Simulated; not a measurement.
Input of a run:

Contents of input.yaml:

```yaml
crystal:
  lattice:
    - [2.2615, -3.8305, 0.0]
    - [2.2615, 3.8305, 0.0]
    - [0.0, 0.0, 4.524]
  atoms:
    - { symbol: Ga, position: [0.3451, 0.6549, 0.419] }
    - { symbol: Ga, position: [0.1549, 0.8451, 0.919] }
    - { symbol: Ga, position: [0.6549, 0.3451, 0.581] }
    - { symbol: Ga, position: [0.8451, 0.1549, 0.081] }
kpoints:
  mp_grid: { grid: [7, 7, 6] }
  band_path:
    path:
      - [0.0, 0.0, 0.0]
      - [0.3371409438, 0.3371409438, 0.0]
      - [0.0, 0.5, 0.0]
      - [0.0, 0.5, 0.5]
      - [0.3371409438, 0.3371409438, 0.5]
      - [0.0, 0.0, 0.5]
      - [0.0, 0.0, 0.0]
      - [-0.5, 0.5, 0.0]
    npoints: 8
scf:
  occupations: { method: fermi_dirac, width: 0.05 }
hamiltonian:
  xc: r2scan
  pseudopotentials: { kind: all_electron, lapw: { basis_error: 0.002 } }
output:
  forces: true
  stress: true
  eigenvalues: true
```

Potentials or basis: all-electron LAPW, scalar-relativistic.

Launch:

```bash
$ dft run input.yaml --threads 2 --pin off --max-ram 8192MiB --backend cpu --events-out ev --progress --plain --runs-dir out
```

(1) Predict the pressure.

(2) What does it give for the band gap along the path?

(3) Estimate the largest force.

Answers

(1) -1.3 GPa.

(2) none (metal or under the smearing width).

(3) 0.142 eV/Å.

Run time: the r2SCAN band structure behind this (4 atoms in its input) needed 46 s (wall time) on 2 threads of Arm Neoverse V1, with a peak memory of 0.62 GiB. The host was shared with other jobs. The program was a development build.
